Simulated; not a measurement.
## ZrO2: the effect of functional

Crystal: ZrO2.

```xyz
3
Lattice="0.0000 2.5451 2.5451 2.5451 0.0000 2.5451 2.5451 2.5451 0.0000" Properties=species:S:1:pos:R:3 pbc="T T T"
Zr    0.0000    0.0000    0.0000
O     3.8176    3.8176    3.8176
O     1.2725    1.2725    1.2725
```

Measurements of this composition are mostly on another form, of space group No. 14.

Alike in all runs:

* Program: an electronic-structure code
* Task: band structure
* Potentials or basis: all-electron LAPW, scalar-relativistic
* Basis error allowed: 0.002 eV/atom
* k mesh: 9 × 9 × 9
* Occupations: fermi-dirac, width 0.05 eV
* Spin: no spin polarisation

```csv
functional,cutoff,gap on the mesh (eV),pressure (GPa)
LDA,289 eV (chosen from the basis error),3.30,-9.4
PBEsol,290 eV (chosen from the basis error),3.34,-3.8
r2SCAN,290 eV (chosen from the basis error),?,?
```

Question: What does the run with functional r2SCAN give?

Answer: gap on the mesh 3.93 eV; pressure -0.2 GPa.

A k mesh can miss the band edges.

Runs at the PBE level aren't shown here.

Wall times with 3 atoms in the input: PBEsol band structure, 8.6 s; LDA band structure, 8.7 s; r2SCAN band structure, 10 s. They ran on 2 threads of Arm Neoverse V2. The times give a sense of scale, and aren't a controlled comparison. The hosts were shared, so the times are rough. The program was a development build.
